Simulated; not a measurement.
**CaCN$_{2}$: frozen-core PAW against all-electron methods**

```
CELL_PARAMETERS angstrom
1.85041 1.06834 4.90481
-1.85041 1.06834 4.90481
0.00000 -2.13667 4.90481
ATOMIC_POSITIONS crystal
Ca 0.00000 0.00000 0.00000
C 0.50000 0.50000 0.50000
N 0.41500 0.41500 0.41500
N 0.58500 0.58500 0.58500
```

Atoms are numbered in the order listed.

The cell comes from COD entry 1539973, which wasn't checked; take it as a given geometry.

All numbers are computed: DFT, PBE, PAW with the program's default frozen-core files, scalar-relativistic; DFT, PBE, all-electron LAPW, scalar-relativistic.

For PAW: a Γ-centred 10×10×10 k mesh, Fermi–Dirac smearing of 0.01 eV, cutoff 420 eV, no spin polarisation. LAPW targets a basis error of 1 meV/atom. The runs share mesh, smearing and spin set-up. Plane-wave (PAW) pressures include the program's estimate of the Pulay term.

Stress and pressure are positive in compression.

Levels count from the top of the valence band.

PAW results:

```
                       quantity     PAW
                 pressure (GPa)   -0.88
                stress xx (GPa)    1.74
                stress zz (GPa)   -6.12
          force on N3, z (eV/Å)   1.382
                  band gap (eV)   3.593
 highest filled level at Γ (eV)  -1.100
   lowest empty level at Γ (eV)   3.593
 highest filled level at T (eV)   0.000
   lowest empty level at T (eV)   4.352
highest filled level at S0 (eV)  -0.820
  lowest empty level at S0 (eV)   4.998
```

Q: What does all-electron LAPW give for the same quantities?

A: 
```
                       quantity    LAPW
                 pressure (GPa)   -0.97
                stress xx (GPa)    1.74
                stress zz (GPa)   -6.37
          force on N3, z (eV/Å)   1.417
                  band gap (eV)   3.594
 highest filled level at Γ (eV)  -1.100
   lowest empty level at Γ (eV)   3.594
 highest filled level at T (eV)   0.000
   lowest empty level at T (eV)   4.351
highest filled level at S0 (eV)  -0.820
  lowest empty level at S0 (eV)   5.000
```

Run times: of two timed runs behind this (inputs of 4 atoms), the shorter took 70 s of wall time and the longer 6.6 min, on one thread (processor not recorded). The program was a development build.
